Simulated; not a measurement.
**Does InGaP2 in R3m form from GaP and InP?**

Plane-wave DFT with scalar-relativistic PAW potentials, cutoff 420 eV, Γ-centred meshes chosen by cell and gap, Gaussian smearing with energies taken to zero width. Every cell was relaxed (cell and atoms) in a run of its own, within the symmetry of its start. Functional: LDA.

The ternary relaxed to R3m, 4 atoms in the computed cell, a = 3.964 Å, c = 19.517 Å; sites (symmetry × multiplicity) In 3m × 3, Ga 3m × 3, P 3m × 3 + 3m × 3.

Total energies hold large constants for each element; a whole number of eV per atom of each element is taken off below, which cancels in a balanced reaction.

| compound | lowest structure computed | structures tried | V (Å³/atom) | gap on mesh (eV) | E (eV per formula unit, common shift removed) |
| --- | --- | --- | --- | --- | --- |
| InGaP2 | R3m | 1 | 22.13 | 0.68 | -1.1734 |
| GaP | F-43m | 2 | 19.59 | 1.43 | -0.7655 |
| InP | F-43m | 3 | 24.74 | 0.57 | -0.5527 |

Balance the reaction and work out its energy at 0 K.

The balance is GaP + InP → InGaP2. ΔE = 0.145 eV per formula unit, 36 meV/atom, and the volume changes by -0.1 %. This form of the ternary lies above these binaries, so at 0 K it is at best metastable, by at least this much: a few tens of meV per atom are within reach of entropy at synthesis temperatures (k_BT is 86 meV at 1000 K), though mixing entropy favours a disordered solid solution, not this ordered cell. A lower form of a binary that wasn't tried would raise the value, and a lower form of the ternary would lower it.

Timing: 3 timed runs behind this (LDA cell relaxation; inputs of 2 to 4 atoms) needed 6.3 to 94 s of wall time each, on 2 to 4 threads of Arm Neoverse V2 or Intel Xeon at 2.7 GHz. Launch command of the longest: `dft run input.yaml --threads 2 --pin off --max-ram 6144MiB --backend cpu --events-out ev --progress --plain --runs-dir out`. The hosts were shared, and the program was a development build.
